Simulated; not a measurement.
Input and command of a plane-wave DFT calculation:

```yaml
crystal:
  lattice:
    - [-8.8932300349, 7.7017631319, 0.0]
    - [2.2233075087, 11.5526446979, 0.0]
    - [-2.2233075087, 6.4181359433, -10.7186586093]
  atoms:
    - { symbol: Mn, position: [0.6113705643, 0.6113705643, 0.1658883072], spin: 2.0 }
    - { symbol: Bi, position: [0.8844906093, 0.7452335152, 0.1934602336] }
    - { symbol: Bi, position: [0.1768156419, 0.8844906093, 0.1934602336] }
    - { symbol: Bi, position: [0.4598650731, 0.0281821041, 0.1937160388] }
    - { symbol: Bi, position: [0.7452335152, 0.1768156419, 0.1934602336] }
    - { symbol: Bi, position: [0.0281821041, 0.318236784, 0.1937160388] }
    - { symbol: Bi, position: [0.318236784, 0.4598650731, 0.1937160388] }
    - { symbol: Bi, position: [0.3963598331, 0.3963598331, 0.8109205007] }
    - { symbol: Bi, position: [0.6812718655, 0.5394461791, 0.810417249] }
    - { symbol: Bi, position: [0.9688647064, 0.6812718655, 0.810417249] }
    - { symbol: Bi, position: [0.254846286, 0.8239878303, 0.8128211535] }
    - { symbol: Bi, position: [0.5394461791, 0.9688647064, 0.810417249] }
    - { symbol: Bi, position: [0.8239878303, 0.1083447301, 0.8128211535] }
    - { symbol: Bi, position: [0.1083447301, 0.254846286, 0.8128211535] }
    - { symbol: Te, position: [0.7835326541, 0.7835326541, 0.6494020376] }
    - { symbol: Te, position: [0.07222945, 0.9236770227, 0.6528549599] }
    - { symbol: Te, position: [0.3512385673, 0.07222945, 0.6528549599] }
    - { symbol: Te, position: [0.6411262436, 0.2112437785, 0.6505045689] }
    - { symbol: Te, position: [0.9236770227, 0.3512385673, 0.6528549599] }
    - { symbol: Te, position: [0.2112437785, 0.497125409, 0.6505045689] }
    - { symbol: Te, position: [0.497125409, 0.6411262436, 0.6505045689] }
    - { symbol: Te, position: [-0.0004780307, -0.0004780307, 1.001434092] }
    - { symbol: Te, position: [0.2838694674, 0.1430494426, 0.0014251076] }
    - { symbol: Te, position: [0.5716559825, 0.2838694674, 0.0014251076] }
    - { symbol: Te, position: [0.8399238606, 0.4423196667, 0.0109886115] }
    - { symbol: Te, position: [0.1430494426, 0.5716559825, 0.0014251076] }
    - { symbol: Te, position: [0.4423196667, 0.7067678611, 0.0109886115] }
    - { symbol: Te, position: [0.7067678611, 0.8399238606, 0.0109886115] }
    - { symbol: Te, position: [0.2153642009, 0.2153642009, 0.3539073972] }
    - { symbol: Te, position: [0.5164475016, 0.3920426912, 0.3267785112] }
    - { symbol: Te, position: [0.7647312959, 0.5164475016, 0.3267785112] }
    - { symbol: Te, position: [0.0719016031, 0.6428263652, 0.3531827877] }
    - { symbol: Te, position: [0.3920426912, 0.7647312959, 0.3267785112] }
    - { symbol: Te, position: [0.6428263652, 0.9320892439, 0.3531827877] }
    - { symbol: Te, position: [0.9320892439, 0.0719016031, 0.3531827877] }
  host:
    lattice:
      - [2.2233075087, 1.2836271887, 10.7186586093]
      - [-2.2233075087, 1.2836271887, 10.7186586093]
      - [0.0, -2.5672543773, 10.7186586093]
    atoms:
      - { symbol: Bi, position: [0.6027709488, 0.6027709488, 0.6027709488] }
      - { symbol: Bi, position: [0.3972290512, 0.3972290512, 0.3972290512] }
      - { symbol: Te, position: [0.7840161466, 0.7840161466, 0.7840161466] }
      - { symbol: Te, position: [0.0, 0.0, 0.0] }
      - { symbol: Te, position: [0.2159838534, 0.2159838534, 0.2159838534] }
basis:
  ecutwfc: 420
  xc_grid: 2
kpoints:
  mp_grid: { grid: [2, 2, 2], shift: [0.0, 0.0, 0.0] }
hamiltonian:
  xc: pbe
scf:
  occupations: { method: gaussian, width: 0.01 }
output:
  forces: true
  stress: false
  eigenvalues: true
  populations: true
  charged_corrections: { defect_position: [0.60277095, 0.60277095, 0.19168715] }
  write_density: true
  write_potential: true
  elf: true
  volumetric_format: npy
magnetization:
  spin_polarized: true
relax:
  adjacent_minimum: "off"
  f_tol: 0.025
  max_steps: 45
```

```bash
dft run input.yaml --threads 4 --pin off --max-ram 10240MiB --backend cpu --events-out ev --progress --plain --runs-dir out
```

Processor: Intel(R) Xeon(R) 6975P-C (Granite Rapids), 4 threads, on a host shared with other jobs.

Problem. How long does it run, and how much memory does it take?

Solution. About 120 s on 4 threads of Intel(R) Xeon(R) 6975P-C (Granite Rapids), on a shared host, peak memory 7.7 GiB. It solves 329 bands at 4 k points (the mesh reduced by the symmetry that the task leaves, which can be less than the crystal's) with about 25133 plane waves, in 18 SCF iterations over 2 ionic steps.
